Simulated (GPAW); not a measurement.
# Ge (Fd-3m) in GPAW: relaxation of cell and atoms with PBEsol

Aim: the relaxation of cell and atoms of Ge with PBEsol.

Everything below comes from runs of GPAW 26.7.0. Logs are shortened: lines on timing, memory, paths and dates and some standing lists are left out, and cuts for length are marked. The log counts tension as positive stress, the text compression.

## Step 1: The structure

It takes space group Fd-3m (No. 227, cubic). Conventional cell: a = 5.658 Å, b = 5.658 Å, c = 5.658 Å, α = 90.00°, β = 90.00°, γ = 90.00°. Ge (site symmetry -43m) has 4 Ge at 2.45 Å as nearest neighbours.

## Step 2: Relaxation of cell and atoms, PBEsol, target pressure 30 GPa, at which the enthalpy is minimised

run.py

```python
from ase import Atoms
from ase.filters import FrechetCellFilter
from ase.io import write
from ase.optimize import BFGS
from ase.units import GPa
from gpaw import GPAW, PW, setup_paths

setup_paths.insert(0, '.')

atoms = Atoms(['Ge', 'Ge'],
              cell=[[0.0, 2.82891, 2.82891],
                    [2.82891, 0.0, 2.82891],
                    [2.82891, 2.82891, 0.0]],
              scaled_positions=[[0.75, 0.75, 0.75],
                                [0.5, 0.5, 0.5]],
              pbc=True)

calc = GPAW(mode=PW(600),
            xc='PBEsol',
            kpts={'size': (8, 8, 8), 'gamma': True},
            occupations={'name': 'fermi-dirac', 'width': 0.05},
            nbands=11,
            convergence={'density': 1e-05, 'forces': 0.0001},
            maxiter=150,
            txt='gpaw.txt')
atoms.calc = calc
opt = BFGS(FrechetCellFilter(atoms, scalar_pressure=30 * GPa), trajectory='relax.traj', logfile='-')
done = opt.run(fmax=0.02, steps=60)
calc.write('gs.gpw')
write('result.traj', atoms)
print('Converged:', done)
print('Cell:', atoms.cell.cellpar().round(4))
print('Volume:', round(atoms.get_volume(), 4))
print(atoms.get_scaled_positions().round(5))
```

Potentials or basis: PAW data sets generated in the run's folder for this functional, pw.

Launch:

```
$ gpaw-setup -f PBEsol Ge
$ OMP_NUM_THREADS=1 python run.py
```

gpaw.txt:

```text
__  _  _
 | _ |_)|_||  |
 |__||  | ||/\| - 26.7.0

Input parameters:
  mode=PW(ecut=600.0),
  convergence={'density': 1e-05, 'forces': 0.0001},
  kpts=MonkhorstPack(size=(8, 8, 8), gamma=True),
  maxiter=150,
  nbands=11,
  occupations=Occupations(name='fermi-dirac', width=0.05),
  xc=XC(name='PBEsol')

Diagonalizing LCAO Hamiltonian
Converting LCAO to pw mode

           Ge

       Ge

Atoms  # Å, Bohr magnetons
|   | symbol |        x |        y |        z |    initial magnetic moments |
|---|--------|----------|----------|----------|-----------------------------|
| 0 |     Ge | 4.243365 | 4.243365 | 4.243365 | ( 0.0000,  0.0000,  0.0000) |
| 1 |     Ge | 2.828910 | 2.828910 | 2.828910 | ( 0.0000,  0.0000,  0.0000) |

Unit cell  # Å
| periodic |        x |        y |        z |  lengths |    angles |
|----------|----------|----------|----------|----------|-----------|
|      yes | 0.000000 | 2.828910 | 2.828910 | 4.000683 | 60.000000 |
|      yes | 2.828910 | 0.000000 | 2.828910 | 4.000683 | 60.000000 |
|      yes | 2.828910 | 2.828910 | 0.000000 | 4.000683 | 60.000000 |

Number of symmetries: 24
Symmetry operations  # r_c * U_cc + t_c -> r_c
|    | kind |            matrix            |
|----|------|------------------------------|
|  0 |  E   |  1, 0, 0,  0, 1, 0,  0, 0, 1 |
|  1 |  σ   |  1, 0, 0,  0, 0, 1,  0, 1, 0 |
|  2 |  σ   |  1, 0,-1,  0, 1,-1,  0, 0,-1 |
|  3 |  C3  |  1, 0,-1,  0, 0,-1,  0, 1,-1 |
|  4 |  C3  |  1,-1, 0,  0,-1, 1,  0,-1, 0 |
|  5 |  σ   |  1,-1, 0,  0,-1, 0,  0,-1, 1 |
|  6 |  σ   |  0, 1, 0,  1, 0, 0,  0, 0, 1 |
|  7 |  C3  |  0, 1, 0,  0, 0, 1,  1, 0, 0 |
|  8 |  C2  |  0, 1,-1,  1, 0,-1,  0, 0,-1 |
[... 171 lines left out ...]
Gap: 0.044 eV
Transition (v -> c):
  (s=0, k=0, n=3, [0.00, 0.00, 0.00]) -> (s=0, k=0, n=4, [0.00, 0.00, 0.00])
No difference between direct/indirect transitions

Stress tensor  # eV/Ang^3
|         x |         y |         z |
|-----------|-----------|-----------|
| -0.005915 | -0.000000 | -0.000000 |
| -0.000000 | -0.005915 |  0.000000 |
| -0.000000 |  0.000000 | -0.005915 |
[... 13 lines left out ...]
Atoms  # Å, Bohr magnetons
|   | symbol |        x |        y |        z |    initial magnetic moments |
|---|--------|----------|----------|----------|-----------------------------|
| 0 |     Ge | 4.120746 | 4.120746 | 4.120746 | ( 0.0000,  0.0000,  0.0000) |
| 1 |     Ge | 2.747164 | 2.747164 | 2.747164 | ( 0.0000,  0.0000,  0.0000) |

Unit cell  # Å
| periodic |        x |        y |        z |  lengths |    angles |
|----------|----------|----------|----------|----------|-----------|
|      yes | 0.000000 | 2.747164 | 2.747164 | 3.885076 | 60.000000 |
|      yes | 2.747164 | 0.000000 | 2.747164 | 3.885076 | 60.000000 |
|      yes | 2.747164 | 2.747164 | 0.000000 | 3.885076 | 60.000000 |

Number of symmetries: 24
Symmetry operations  # r_c * U_cc + t_c -> r_c
|    | kind |            matrix            |
|----|------|------------------------------|
|  0 |  E   |  1, 0, 0,  0, 1, 0,  0, 0, 1 |
|  1 |  σ   |  1, 0, 0,  0, 0, 1,  0, 1, 0 |
|  2 |  σ   |  1, 0,-1,  0, 1,-1,  0, 0,-1 |
|  3 |  C3  |  1, 0,-1,  0, 0,-1,  0, 1,-1 |
|  4 |  C3  |  1,-1, 0,  0,-1, 1,  0,-1, 0 |
|  5 |  σ   |  1,-1, 0,  0,-1, 0,  0,-1, 1 |
|  6 |  σ   |  0, 1, 0,  1, 0, 0,  0, 0, 1 |
|  7 |  C3  |  0, 1, 0,  0, 0, 1,  1, 0, 0 |
|  8 |  C2  |  0, 1,-1,  1, 0,-1,  0, 0,-1 |
[... 177 lines left out ...]
Stress tensor  # eV/Ang^3
|         x |         y |         z |
|-----------|-----------|-----------|
| -0.055334 |  0.000000 |  0.000000 |
|  0.000000 | -0.055334 |  0.000000 |
|  0.000000 |  0.000000 | -0.055334 |

Forces  # eV/Ang
|        x |        y |       z |
|----------|----------|---------|
|  0.00000 | -0.00000 | 0.00000 |  # Ge   0
| -0.00000 |  0.00000 | 0.00000 |  # Ge   1

Interpolating wave functions to new cell

           Ge

       Ge

Atoms  # Å, Bohr magnetons
|   | symbol |        x |        y |        z |    initial magnetic moments |
|---|--------|----------|----------|----------|-----------------------------|
| 0 |     Ge | 3.886506 | 3.886506 | 3.886506 | ( 0.0000,  0.0000,  0.0000) |
| 1 |     Ge | 2.591004 | 2.591004 | 2.591004 | ( 0.0000,  0.0000,  0.0000) |

Unit cell  # Å
| periodic |        x |        y |         z |  lengths |    angles |
|----------|----------|----------|-----------|----------|-----------|
|      yes | 0.000000 | 2.591004 |  2.591004 | 3.664233 | 60.000000 |
|      yes | 2.591004 | 0.000000 |  2.591004 | 3.664233 | 60.000000 |
|      yes | 2.591004 | 2.591004 | -0.000000 | 3.664233 | 60.000000 |

Number of symmetries: 24
Symmetry operations  # r_c * U_cc + t_c -> r_c
|    | kind |            matrix            |
|----|------|------------------------------|
|  0 |  E   |  1, 0, 0,  0, 1, 0,  0, 0, 1 |
|  1 |  σ   |  1, 0, 0,  0, 0, 1,  0, 1, 0 |
|  2 |  σ   |  1, 0,-1,  0, 1,-1,  0, 0,-1 |
|  3 |  C3  |  1, 0,-1,  0, 0,-1,  0, 1,-1 |
|  4 |  C3  |  1,-1, 0,  0,-1, 1,  0,-1, 0 |
|  5 |  σ   |  1,-1, 0,  0,-1, 0,  0,-1, 1 |
|  6 |  σ   |  0, 1, 0,  1, 0, 0,  0, 0, 1 |
|  7 |  C3  |  0, 1, 0,  0, 0, 1,  1, 0, 0 |
|  8 |  C2  |  0, 1,-1,  1, 0,-1,  0, 0,-1 |
[... 124 lines left out ...]
SCF iterations
|iter     | |      energy | eigst |  dens |force |
|---------|-|-------------|-------|-------|------|
|iter:   1| |   -9.702997 | -0.25 |       |      |
|iter:   2| |   -9.606568 | -2.89 | -0.84 |      |
|iter:   3| |   -8.898130 | -1.84 | -0.87 |      |
|iter:   4| |   -8.864785 | -2.64 | -1.57 |      |
|iter:   5| |   -8.863991 | -3.91 | -2.09 |      |
|iter:   6| |   -8.863995c| -6.07 | -3.38 |      |
|iter:   7| |   -8.863996c| -7.18 | -3.83 |      |
|iter:   8| |   -8.863996c| -7.95c| -4.79 |      |
|iter:   9| |   -8.863996c| -9.18c| -5.84c|      |
|iter:  10| |   -8.863996c|-10.02c| -6.34c|-16.20c|

Converged in 10 steps
Energy contributions relative to reference atoms: (reference = -114111.519876)

Energy contributions:
  Kinetic:          70.002744
  Coulomb:         -59.916148
  Zero:              0.002743
  External:          0.000000
  Xc:              -18.952711
  Entropy:          -0.001246
  Spinorbit:         0.000000
  ----------------------------
  Free energy:      -8.864619
  Extrapolated:     -8.863996
[... 4 lines left out ...]
Eigenvalues  # (at kpt = [0.000, 0.000, 0.000])
| band index |      eig [eV] | occ [0-2] |
|------------|---------------|-----------|
|          0 |        -6.007 |     2.000 |
|          1 |         9.124 |     0.724 |
|          2 |         9.124 |     0.724 |
|          3 |         9.124 |     0.724 |
|          4 |        11.704 |     0.000 |
|          5 |        11.704 |     0.000 |
|          6 |        11.704 |     0.000 |
|          7 |        11.822 |     0.000 |
|          8 |        16.015 |     0.000 |
|        ... |               |           |
|         10 |        19.170 |     0.000 |

No gap
No difference between direct/indirect transitions

Stress tensor  # eV/Ang^3
|         x |         y |         z |
|-----------|-----------|-----------|
| -0.227852 |  0.000000 |  0.000000 |
|  0.000000 | -0.227852 |  0.000000 |
|  0.000000 |  0.000000 | -0.227852 |

Forces  # eV/Ang
|        x |       y |       z |
|----------|---------|---------|
| -0.00000 | 0.00000 | 0.00000 |  # Ge   0
|  0.00000 | 0.00000 | 0.00000 |  # Ge   1

Interpolating wave functions to new cell

           Ge

       Ge

Atoms  # Å, Bohr magnetons
|   | symbol |        x |        y |        z |    initial magnetic moments |
|---|--------|----------|----------|----------|-----------------------------|
| 0 |     Ge | 3.933473 | 3.933473 | 3.933473 | ( 0.0000,  0.0000,  0.0000) |
| 1 |     Ge | 2.622315 | 2.622315 | 2.622315 | ( 0.0000,  0.0000,  0.0000) |

Unit cell  # Å
| periodic |        x |        y |         z |  lengths |    angles |
|----------|----------|----------|-----------|----------|-----------|
|      yes | 0.000000 | 2.622315 |  2.622315 | 3.708514 | 60.000000 |
|      yes | 2.622315 | 0.000000 |  2.622315 | 3.708514 | 60.000000 |
|      yes | 2.622315 | 2.622315 | -0.000000 | 3.708514 | 60.000000 |

Number of symmetries: 24
Symmetry operations  # r_c * U_cc + t_c -> r_c
|    | kind |            matrix            |
|----|------|------------------------------|
|  0 |  E   |  1, 0, 0,  0, 1, 0,  0, 0, 1 |
|  1 |  σ   |  1, 0, 0,  0, 0, 1,  0, 1, 0 |
|  2 |  σ   |  1, 0,-1,  0, 1,-1,  0, 0,-1 |
|  3 |  C3  |  1, 0,-1,  0, 0,-1,  0, 1,-1 |
|  4 |  C3  |  1,-1, 0,  0,-1, 1,  0,-1, 0 |
|  5 |  σ   |  1,-1, 0,  0,-1, 0,  0,-1, 1 |
|  6 |  σ   |  0, 1, 0,  1, 0, 0,  0, 0, 1 |
|  7 |  C3  |  0, 1, 0,  0, 0, 1,  1, 0, 0 |
|  8 |  C2  |  0, 1,-1,  1, 0,-1,  0, 0,-1 |
[... 196 lines left out ...]
Atoms  # Å, Bohr magnetons
|   | symbol |        x |        y |        z |    initial magnetic moments |
|---|--------|----------|----------|----------|-----------------------------|
| 0 |     Ge | 3.928565 | 3.928565 | 3.928565 | ( 0.0000,  0.0000,  0.0000) |
| 1 |     Ge | 2.619043 | 2.619043 | 2.619043 | ( 0.0000,  0.0000,  0.0000) |

Unit cell  # Å
| periodic |        x |         y |        z |  lengths |    angles |
|----------|----------|-----------|----------|----------|-----------|
|      yes | 0.000000 |  2.619043 | 2.619043 | 3.703886 | 60.000000 |
|      yes | 2.619043 | -0.000000 | 2.619043 | 3.703886 | 60.000000 |
|      yes | 2.619043 |  2.619043 | 0.000000 | 3.703886 | 60.000000 |

Number of symmetries: 24
Symmetry operations  # r_c * U_cc + t_c -> r_c
|    | kind |            matrix            |
|----|------|------------------------------|
|  0 |  E   |  1, 0, 0,  0, 1, 0,  0, 0, 1 |
|  1 |  σ   |  1, 0, 0,  0, 0, 1,  0, 1, 0 |
|  2 |  σ   |  1, 0,-1,  0, 1,-1,  0, 0,-1 |
|  3 |  C3  |  1, 0,-1,  0, 0,-1,  0, 1,-1 |
|  4 |  C3  |  1,-1, 0,  0,-1, 1,  0,-1, 0 |
|  5 |  σ   |  1,-1, 0,  0,-1, 0,  0,-1, 1 |
|  6 |  σ   |  0, 1, 0,  1, 0, 0,  0, 0, 1 |
|  7 |  C3  |  0, 1, 0,  0, 0, 1,  1, 0, 0 |
|  8 |  C2  |  0, 1,-1,  1, 0,-1,  0, 0,-1 |
[... 183 lines left out ...]
Forces  # eV/Ang
|        x |        y |        z |
|----------|----------|----------|
|  0.00000 | -0.00000 | -0.00000 |  # Ge   0
| -0.00000 | -0.00000 | -0.00000 |  # Ge   1

# Writing to gs.gpw (mode='')
```

It took 36 s on 1 thread of Arm Neoverse V2, shared host; peak memory 0.18 GiB.

What came out:

```
Free energy                                            : -9.1012 eV
Relaxed volume                                         : 17.97 Å³/atom
Relaxed cell                                           : a = 3.704 Å, b = 3.704 Å, c = 3.704 Å, α = 60.00°, β = 60.00°, γ = 60.00°
Space group after relaxing (to 0.05 Å)                 : Fd-3m (No. 227)
Energy change on relaxing (the enthalpy is what falls) : +369.8 meV/atom
Ionic steps                                            : 5
Pressure after relaxing                                : 30.0 GPa
Band gap on the k mesh                                 : 0.09 eV, indirect (least direct gap 2.35 eV)
```

The path:
| step | energy change (eV) | largest force (eV/Å) | pressure (GPa) | volume (Å³) |
| --- | --- | --- | --- | --- |
| 1 | 0.0000 | 0.0000 | 0.95 | 45.28 |
| 2 | 0.1090 | 0.0000 | 8.87 | 41.47 |
| 3 | 0.9763 | 0.0000 | 36.51 | 34.79 |
| 4 | 0.7146 | 0.0000 | 29.27 | 36.06 |
| 5 | 0.7396 | 0.0000 | 29.98 | 35.93 |

Final structure:
```
Ge
1.0
     0.00000    2.61904    2.61904
     2.61904    0.00000    2.61904
     2.61904    2.61904    0.00000
Ge
2
Direct
  0.75000 0.75000 0.75000
  0.50000 0.50000 0.50000
```

Caveat: the real-space grid changes only in steps as the cell moves; the volume moved by over 15 % at a fixed basis, so the end points are rough.
